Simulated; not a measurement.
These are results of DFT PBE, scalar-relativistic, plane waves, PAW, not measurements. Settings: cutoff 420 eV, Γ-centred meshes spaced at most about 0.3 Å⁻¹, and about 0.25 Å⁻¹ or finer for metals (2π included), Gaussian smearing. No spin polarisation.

Temperature and zero-point effects are left out.

Question: Order these relaxed structures of Ni3Sn4 by energy, lowest first, with the energy over the lowest of them.
A.

```cif
data_structure
_symmetry_space_group_name_H-M 'P3m1'
_symmetry_Int_Tables_number 156
_cell_length_a 6.7286
_cell_length_b 6.7286
_cell_length_c 4.4191
_cell_angle_alpha 90.000
_cell_angle_beta 90.000
_cell_angle_gamma 120.000
_cell_volume 173.27
loop_
_atom_site_label
_atom_site_type_symbol
_atom_site_symmetry_multiplicity
_atom_site_Wyckoff_symbol
_atom_site_fract_x
_atom_site_fract_y
_atom_site_fract_z
_atom_site_occupancy
Ni1 Ni 1 a 0.00000 0.00000 0.42300 1
Ni2 Ni 1 a 0.00000 0.00000 0.90162 1
Ni3 Ni 1 c 0.66667 0.33333 0.66741 1
Sn1 Sn 3 d 0.81165 0.18835 0.16356 1
Sn2 Sn 1 b 0.33333 0.66667 0.51731 1
```

B.

```cif
data_structure
_symmetry_space_group_name_H-M 'C2/m'
_symmetry_Int_Tables_number 12
_cell_length_a 12.3089
_cell_length_b 4.1016
_cell_length_c 5.2715
_cell_angle_alpha 90.000
_cell_angle_beta 105.167
_cell_angle_gamma 90.000
_cell_volume 256.87
loop_
_atom_site_label
_atom_site_type_symbol
_atom_site_symmetry_multiplicity
_atom_site_Wyckoff_symbol
_atom_site_fract_x
_atom_site_fract_y
_atom_site_fract_z
_atom_site_occupancy
Ni1 Ni 2 a 0.00000 0.00000 0.00000 1
Ni2 Ni 4 i 0.21607 0.00000 0.33606 1
Sn1 Sn 4 i 0.17150 0.00000 0.81186 1
Sn2 Sn 4 i 0.42749 0.00000 0.68695 1
```

C.

```cif
data_structure
_symmetry_space_group_name_H-M 'P6/mmm'
_symmetry_Int_Tables_number 191
_cell_length_a 5.9738
_cell_length_b 5.9738
_cell_length_c 4.5629
_cell_angle_alpha 90.000
_cell_angle_beta 90.000
_cell_angle_gamma 120.000
_cell_volume 141.02
loop_
_atom_site_label
_atom_site_type_symbol
_atom_site_symmetry_multiplicity
_atom_site_Wyckoff_symbol
_atom_site_fract_x
_atom_site_fract_y
_atom_site_fract_z
_atom_site_occupancy
Ni1 Ni 2 d 0.33333 0.66667 0.50000 1
Ni2 Ni 1 a 0.00000 0.00000 0.00000 1
Sn1 Sn 1 b 0.00000 0.00000 0.50000 1
Sn2 Sn 3 f 0.50000 0.00000 0.00000 1
```

Answer: B (0 meV/atom), C (551 meV/atom), A (712 meV/atom). Forms: B C2/m; C P6/mmm; A P3m1. Counting all near atoms (those within 1.25 times the shortest distance at each site; a plus sign parts nearer from farther groups; a slash parts the counts of unlike sites): B has Ni 8/10, Sn 6/5+2; C has Ni 2/6+6, Sn 2/10; A has Ni 5/6, Sn 2+4/23. Origin: A and C, invented; B, reached from a cell as deposited in COD, among other starts. Shaken at random and relaxed again, B came back.

A magnetic state wasn't ruled out in cells without spin, among them C2/m. Cells without such a test can be saddle points. Some candidate types were left out of the draw beforehand, so a known form may be missing.
